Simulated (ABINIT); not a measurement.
# TiRh (P4/mmm) in ABINIT: notebook, part 2 of 2

ABINIT 10.8.3 (patched build). The steps go on from the part before.

### Step 3. Single point, PW91

run.abi reads:

```
# Pseudopotentials
pp_dirpath "./"
pseudos "Rh.GGA_PBE-JTH.xml, Ti.GGA_PBE-JTH.xml"

# Structure
acell 3*1.0
rprim
     5.6465016604     0.0000000000     0.0000000000
     0.0000000000     5.6465016604     0.0000000000
     0.0000000000     0.0000000000     6.3305825175
ntypat 2
znucl 45 22
natom 2
typat 1 2
xred
     0.0000000000     0.0000000000     0.0000000000
     0.5000000000     0.5000000000     0.5000000000

# Plane-wave basis
ecut 517.016339 eV
pawecutdg 38.0
pawxcdev 0

# k points
kptopt 1
ngkpt 9 9 8
nshiftk 1
shiftk 0.0 0.0 0.0

# Exchange and correlation
ixc -109134

# Bands and occupations
nband 19
occopt 3
tsmear 0.05 eV

# SCF cycle
nstep 100
tolvrs 1.0e-9

# Output
iomode 3
prtwf 0
prtden 0
prteig 0
prtebands 0
enunit 1
```

Potentials or basis: JTH PAW PBE v2.0.

The run is started by

```console
$ abinit run.abi > log 2>&1
```

run.abo:

```text
.Version 10.8.3 of ABINIT
 Symmetries : space group P4/m m m (#123); Bravais tP (primitive tetrag.)
================================================================================
 Values of the parameters that define the memory need of the present run
     intxc =       0    ionmov =       0      iscf =      17    lmnmax =      18
     lnmax =       6     mgfft =      27  mpssoang =       3    mqgrid =    3001
     natom =       2  nloc_mem =       2    nspden =       1   nspinor =       1
    nsppol =       1      nsym =      16    n1xccc =       1    ntypat =       2
    occopt =       3   xclevel =       2
       mpw =         820          nfft =       15552          nkpt =          75
 PAW method is used; the additional fine FFT grid is defined by:
   mgfftf=        36    nfftf =     36864
================================================================================
================================================================================

--------------------------------------------------------------------------------
------------- Echo of variables that govern the present computation ------------
--------------------------------------------------------------------------------
 -outvars: echo values of preprocessed input variables --------
            acell      1.0000000000E+00  1.0000000000E+00  1.0000000000E+00 Bohr
              amu      1.02905500E+02  4.78800000E+01
             ecut      1.90000000E+01 Hartree
           enunit           1
                       outvar_i_n : Printing only first  50 k-points.
              ixc     -109134
                       outvar_i_n : Printing only first  50 k-points.
         kptrlatt        9    0    0      0    9    0      0    0    8
          kptrlen      5.06446601E+01
            natom           2
            nband          19
            ngfft          24      24      27
          ngfftdg          32      32      36
             nkpt          75
            nstep         100
             nsym          16
           ntypat           2
                       prtocc : prtvol=0, do not print more k-points.
           occopt           3
        pawecutdg      3.80000000E+01 Hartree
         pawxcdev           0
           prtden           0
        prtebands           0
           prteig           0
            prtwf           0
            rprim      5.6465016604E+00  0.0000000000E+00  0.0000000000E+00
                       0.0000000000E+00  5.6465016604E+00  0.0000000000E+00
                       0.0000000000E+00  0.0000000000E+00  6.3305825175E+00
          spgroup         123
           tolvrs      1.00000000E-09
           tsmear      1.83746611E-03 Hartree
            typat      1  2
           useylm           1
                       outvars : Printing only first  50 k-points.
           xangst      0.0000000000E+00  0.0000000000E+00  0.0000000000E+00
                       1.4939999990E+00  1.4939999990E+00  1.6749999989E+00
            xcart      0.0000000000E+00  0.0000000000E+00  0.0000000000E+00
                       2.8232508302E+00  2.8232508302E+00  3.1652912587E+00
             xred      0.0000000000E+00  0.0000000000E+00  0.0000000000E+00
                       5.0000000000E-01  5.0000000000E-01  5.0000000000E-01
            znucl       45.00000   22.00000

================================================================================

 chkinp: Checking input parameters for consistency.

================================================================================
== DATASET  1 ==================================================================

--- !DatasetInfo
iteration_state: {dtset: 1, }
dimensions: {natom: 2, nkpt: 75, mband: 19, nsppol: 1, nspinor: 1, nspden: 1, mpw: 820, }
cutoff_energies: {ecut:  19.0, pawecutdg:  38.0, }
electrons: {nelect:   2.90000000E+01, charge:   0.00000000E+00, occopt:   3.00000000E+00, tsmear:   1.83746611E-03, }
meta: {optdriver: 0, ionmov: 0, optcell: 0, iscf: 17, paral_kgb: 0, }
...
[... 91 lines left out ...]
pressure_GPa:   4.6513E-01
xred      :
- [  0.0000E+00,   0.0000E+00,   0.0000E+00, Rh]
- [  5.0000E-01,   5.0000E-01,   5.0000E-01, Ti]
cartesian_forces: # hartree/bohr
- [ -0.00000000E+00,  -0.00000000E+00,  -0.00000000E+00, ]
- [ -0.00000000E+00,  -0.00000000E+00,  -0.00000000E+00, ]
force_length_stats: {min:   0.00000000E+00, max:   0.00000000E+00, mean:   0.00000000E+00, }
...

 Integrated electronic density in atomic spheres:
 ------------------------------------------------
 Atom  Sphere_radius  Integrated_density
    1        2.21251         14.94148953
    2        2.30803         10.18322032

================================================================================

 ----iterations are completed or convergence reached----

 Mean square residual over all n,k,spin=   27.170E-08; max=  13.568E-05
 reduced coordinates (array xred) for    2 atoms
       0.000000000000      0.000000000000      0.000000000000
       0.500000000000      0.500000000000      0.500000000000
 rms dE/dt=  0.0000E+00; max dE/dt=  0.0000E+00; dE/dt below (all hartree)
    1       0.000000000000      0.000000000000      0.000000000000
    2       0.000000000000      0.000000000000      0.000000000000

 cartesian coordinates (angstrom) at end:
    1      0.00000000000000     0.00000000000000     0.00000000000000
    2      1.49399999899127     1.49399999899127     1.67499999886463

 cartesian forces (hartree/bohr) at end:
    1     -0.00000000000000    -0.00000000000000    -0.00000000000000
    2     -0.00000000000000    -0.00000000000000    -0.00000000000000
 frms,max,avg= 0.0000000E+00 0.0000000E+00   0.000E+00  0.000E+00  0.000E+00 h/b

 cartesian forces (eV/Angstrom) at end:
    1     -0.00000000000000    -0.00000000000000    -0.00000000000000
    2     -0.00000000000000    -0.00000000000000    -0.00000000000000
 frms,max,avg= 0.0000000E+00 0.0000000E+00   0.000E+00  0.000E+00  0.000E+00 e/A
 length scales=  1.000000000000  1.000000000000  1.000000000000 bohr
              =  0.529177210544  0.529177210544  0.529177210544 angstroms
 Fermi (or HOMO) energy (eV) =  12.35579   Average Vxc (eV)= -12.26947
 Eigenvalues (   eV  ) for nkpt=  75  k points:
 kpt#   1, nband= 19, wtk=  0.00154, kpt=  0.0000  0.0000  0.0000 (reduced coord)
 -66.50391  -45.06249  -34.36964  -34.35161  -34.35161  -21.29281  -21.19903  -21.19903
   4.97417    7.20512    7.31841    9.92964    9.92964   10.59343   12.67749   13.58099
  14.84977   14.95596   14.95596
 prteigrs : prtvol=0 or 1, do not print more k-points.

--- !EnergyTerms
iteration_state     : {dtset: 1, }
comment             : Components of total free energy in Hartree
kinetic             :  2.28115138332204E+01
hartree             :  3.18736927563503E+01
xc                  : -8.41635494817839E+00
Ewald energy        : -1.32567252724471E+02
psp_core            :  6.82683963051336E+00
local_psp           : -1.11101217407678E+02
PAW spherical_terms :  2.02979807294325E+01
internal            : -1.70274798130811E+02
'-kT*entropy'       : -7.77277361097754E-04
total_energy        : -1.70275575408172E+02
total_energy_eV     : -4.63343445068842E+03
...

--- !EnergyTermsDC
iteration_state     : {dtset: 1, }
comment             : '"Double-counting" decomposition of free energy'
band_energy         : -1.60608224967517E+01
Ewald energy        : -1.32567252724471E+02
psp_core            :  6.82683963051336E+00
xc_dc               : -2.99338745873444E+01
PAW spherical_terms :  1.46031325244892E+00
internal            : -1.70274796925605E+02
'-kT*entropy'       : -7.77277361097754E-04
total_energy_dc     : -1.70275574202966E+02
total_energy_dc_eV  : -4.63343441789311E+03
...

--- !EnergyTermsWithPAWCore
iteration_state     : {dtset: 1, }
comment             : 'Components of total free energy, including PAW core contributions'
Total energy        : -5.63928560504383E+03
Total energy DC     : -5.63928560383862E+03
Total energy (eV)   : -1.53452778750248E+05
Total energy DC (eV): -1.53452778717453E+05
...

 Cartesian components of stress tensor (hartree/bohr^3)
  sigma(1 1)=  1.67662726E-05  sigma(3 2)=  0.00000000E+00
  sigma(2 2)=  1.67662726E-05  sigma(3 1)=  0.00000000E+00
  sigma(3 3)= -8.09608364E-05  sigma(2 1)=  0.00000000E+00

-Cartesian components of stress tensor (GPa)         [Pressure=  4.6513E-01 GPa]
- sigma(1 1)=  4.93280770E-01  sigma(3 2)=  0.00000000E+00
- sigma(2 2)=  4.93280770E-01  sigma(3 1)=  0.00000000E+00
- sigma(3 3)= -2.38195004E+00  sigma(2 1)=  0.00000000E+00

== END DATASET(S) ==============================================================
================================================================================

 -outvars: echo values of variables after computation  --------
            acell      1.0000000000E+00  1.0000000000E+00  1.0000000000E+00 Bohr
           etotal     -1.7027557420E+02
            fcart     -0.0000000000E+00 -0.0000000000E+00 -0.0000000000E+00
                      -0.0000000000E+00 -0.0000000000E+00 -0.0000000000E+00
            rprim      5.6465016604E+00  0.0000000000E+00  0.0000000000E+00
                       0.0000000000E+00  5.6465016604E+00  0.0000000000E+00
                       0.0000000000E+00  0.0000000000E+00  6.3305825175E+00
           strten      1.6766272598E-05  1.6766272598E-05 -8.0960836414E-05
                       0.0000000000E+00  0.0000000000E+00  0.0000000000E+00
           xangst      0.0000000000E+00  0.0000000000E+00  0.0000000000E+00
                       1.4939999990E+00  1.4939999990E+00  1.6749999989E+00
             xred      0.0000000000E+00  0.0000000000E+00  0.0000000000E+00
                       5.0000000000E-01  5.0000000000E-01  5.0000000000E-01
 Calculation completed.
```

Hardware: 1 thread of Arm Neoverse V2, shared host.

Results:

| Property | Result |
| --- | --- |
| Free energy | -4633.4344 eV |
| Pressure | 0.5 GPa |
| Band gap on the k mesh | none (metal or under the smearing width) |
| Valence electrons inside the program's atomic spheres | Rh 14.94; Ti 10.18 |

Stress tensor (GPa, compression positive):
```
-0.49  0.00  0.00
 0.00 -0.49  0.00
 0.00  0.00  2.38
```

Caveat: the PAW data sets were made with another functional, which shifts forces and pressure a little.

### Step 4. Single point, WC

run.abi: that of step 3 with these lines changed.

```diff
@@ -30,3 +30,3 @@
 # Exchange and correlation
-ixc -109134
+ixc 23
```

The run is started by

```console
$ abinit run.abi > log 2>&1
```

Hardware: 1 thread of Arm Neoverse V2, shared host.

Results (log left out):

```
Free energy                                           : -4630.6143 eV
Pressure                                              : -5.5 GPa
Band gap on the k mesh                                : none (metal or under the smearing width)
Valence electrons inside the program's atomic spheres : Rh 14.92; Ti 10.18
```

Stress tensor (GPa, compression positive):
```
-6.54  0.00  0.00
 0.00 -6.54  0.00
 0.00  0.00 -3.53
```

Levels at points of the mesh, in eV from the Fermi level:
| k point | band 12 | band 13 | band 14 | band 15 | band 16 | band 17 |
| --- | --- | --- | --- | --- | --- | --- |
| (0.00, 0.00, 0.00) | -2.42 | -2.42 | -1.75 | 0.33 | 1.23 | 2.53 |
| (0.00, 0.00, 0.50) | -2.23 | -2.23 | -1.34 | -1.24 | -0.43 | 0.77 |

Caveat: the PAW data sets were made with another functional, which shifts forces and pressure a little.

### Step 5. Relaxation of cell and atoms, PBE

run.py reads:

```python
import json, os
import numpy as np
from ase.constraints import FixSymmetry
from ase.optimize import LBFGS
from ase.filters import FrechetCellFilter
from ase.units import GPa
from ase.calculators.abinit import Abinit, AbinitProfile
from ase import Atoms

atoms = Atoms(['Rh', 'Ti'],
              cell=[[2.988, 0.0, 0.0], [0.0, 2.988, 0.0], [0.0, 0.0, 3.35]],
              scaled_positions=[[0.0, 0.0, 0.0], [0.5, 0.5, 0.5]],
              pbc=True)

profile = AbinitProfile(command='abinit', pp_paths=[os.path.abspath('pseudos')])
params = dict(
    pps='pawxml', xc='PBE',
    chksymtnons=0,
    tolsym=1e-05,
    ecut=435.3822,
    pawecutdg=870.7644,
    pawxcdev=0,
    kptopt=1,
    ngkpt=[9, 9, 8],
    nshiftk=1,
    shiftk=[0.0, 0.0, 0.0],
    ixc=11,
    nband=19,
    occopt=3,
    tsmear=0.05,
    nstep=100,
    tolvrs=1e-09,
    prtwf=0,
    prtden=0,
    ecutsm=0.5,
)

atoms.calc = Abinit(profile=profile, directory='run', **params)
atoms.set_constraint(FixSymmetry(atoms, symprec=1e-4))
opt = LBFGS(FrechetCellFilter(atoms), trajectory='opt.traj')
converged = opt.run(fmax=0.02, steps=30)
print('converged', converged)
print('cell (A)', np.round(atoms.cell[:], 5).tolist())
energy = atoms.get_potential_energy()
forces = atoms.get_forces()
stress = atoms.get_stress()
print(f'energy {energy:.6f} eV')
print('forces (eV/A)')
print(np.round(forces, 5))
print('stress (GPa, Voigt, tension positive)', np.round(stress / GPa, 4))
json.dump(dict(energy=energy, forces=forces.tolist(), stress=stress.tolist(), cell=atoms.cell.tolist(), frac=atoms.get_scaled_positions(wrap=False).tolist()), open('results.json', 'w'))
```

Potentials or basis: JTH PAW PBE v2.0.

The run is started by

```console
$ python run.py
```

What it wrote:

```text
Step          Energy          fmax
LBFGS:    0    -4629.314505        0.246848
LBFGS:    1    -4629.315182        0.210536
LBFGS:    2    -4629.318412        0.156953
LBFGS:    3    -4629.318958        0.129895
LBFGS:    4    -4629.319946        0.001430
converged True
cell (A) [[2.96318, 0.0, 0.0], [0.0, 2.96318, 0.0], [0.0, 0.0, 3.41945]]
energy -4629.319946 eV
forces (eV/A)
[[0. 0. 0.]
 [0. 0. 0.]]
stress (GPa, Voigt, tension positive) [-0.0103 -0.0103 -0.0153  0.      0.      0.    ]
```

abinit.in:

```text
chksymtnons 0
ecut 435.3822 eV
ecutsm 0.5
ixc 11
kptopt 1
natom 2
nband 19
ngkpt
9 9 8
nshiftk 1
nsppol 1
nstep 100
occopt 3
pawecutdg 870.7644 eV
pawxcdev 0
prtden 0
prtwf 0
shiftk
0.0 0.0 0.0
tolsym 1e-05
tolvrs 1e-09
tsmear 0.05 eV
#Definition of the unit cell
acell
1.00000000000000 1.00000000000000 1.00000000000000 Angstrom
rprim
2.96317509783252 0.00000000000000 0.00000000000000
0.00000000000000 2.96317509783252 0.00000000000000
0.00000000000000 0.00000000000000 3.41945304005531
chkprim 0 # Allow non-primitive cells
#Definition of the atom types
ntypat 2
znucl 22 45
#Enumerate different atomic species
typat
 2 1
pseudos "./pseudos/Ti.GGA_PBE-JTH.xml,
./pseudos/Rh.GGA_PBE-JTH.xml"
#Definition of the atoms
xcart
0.00000000000000 0.00000000000000 0.00000000000000
2.79979469890175 2.79979469890175 3.23091487293251
chkexit 1 # abinit.exit file in the running directory terminates after the current SCF
```

abinit.abo:

```text
.Version 10.8.3 of ABINIT
 Symmetries : space group P4/m m m (#123); Bravais tP (primitive tetrag.)
================================================================================
 Values of the parameters that define the memory need of the present run
     intxc =       0    ionmov =       0      iscf =      17    lmnmax =      18
[... 284 lines left out ...]
           strten     -3.5043041143E-07 -3.5043041143E-07 -5.1855819998E-07
                       0.0000000000E+00  0.0000000000E+00  0.0000000000E+00
           xangst      0.0000000000E+00  0.0000000000E+00  0.0000000000E+00
                       1.4815875489E+00  1.4815875489E+00  1.7097265200E+00
             xred      0.0000000000E+00  0.0000000000E+00  0.0000000000E+00
                       5.0000000000E-01  5.0000000000E-01  5.0000000000E-01
 Calculation completed.
```

Results:

* Free energy: -4629.3200 eV
* Relaxed volume: 15.01 Å³/atom
* Relaxed cell: a = 2.963 Å, b = 2.963 Å, c = 3.419 Å, α = 90.00°, β = 90.00°, γ = 90.00°
* Space group after relaxing (to 0.05 Å): P4/mmm (No. 123)
* Energy gained by relaxing: 2.7 meV/atom
* Ionic steps: 5
* Pressure after relaxing: 0.0 GPa
* Band gap on the k mesh: none (metal or under the smearing width)
* Valence electrons inside the program's atomic spheres: Rh 14.93; Ti 10.16

The path:
```tsv
step	energy change (eV)	largest force (eV/Å)	pressure (GPa)	volume (Å³)
1	0.0000	0.0000	0.79	29.91
2	-0.0007	0.0000	0.48	29.96
3	-0.0039	0.0000	-1.27	30.23
4	-0.0045	0.0000	-1.07	30.20
5	-0.0054	0.0000	0.01	30.02
```

Final structure:
```
CELL_PARAMETERS angstrom
2.96318 0.00000 0.00000
0.00000 2.96318 0.00000
0.00000 0.00000 3.41945
ATOMIC_POSITIONS crystal
Rh 0.00000 0.00000 0.00000
Ti 0.50000 0.50000 0.50000
```

Caveat: the log and the count of SCF iterations are those of the last ABINIT call alone. Zero-point motion and thermal expansion aren't in these numbers.

### Step 6. Summary

| task | level | cell | cutoff (eV) | fine-grid cutoff | cutoff smearing ecutsm (Ha) | optimiser | force threshold (eV/Å) | gap on the mesh (eV) | pressure (GPa) |
| --- | --- | --- | --- | --- | --- | --- | --- | --- | --- |
| single point | revPBE | as given | 517 | 1034.03 eV | - | - | - | none | 3.4 |
| single point | PW91 | as given | 517 | 1034.03 eV | - | - | - | none | 0.5 |
| single point | WC | as given | 517 | 1034.03 eV | - | - | - | none | -5.5 |
| relaxation of cell and atoms | PBE | relaxed | 435 | 870.764 eV | 0.5 | LBFGS | 0.02 | none | 0.0 |

Alike in all rows: potentials or basis JTH PAW PBE v2.0; no spin polarisation; k mesh 9 × 9 × 8; smearing fermi-dirac 0.05 eV.

Every run on the cell as given and a fine mesh finds a metal. The pressure there spans -5.5 GPa (WC) to 3.4 GPa (revPBE); a positive pressure means that this level wants a larger cell, a negative one a smaller.

Caveats: the PAW data sets were made with another functional, which shifts forces and pressure a little (some runs).

Total energies depend on the potentials used, so only differences within one code and one set of settings carry meaning.
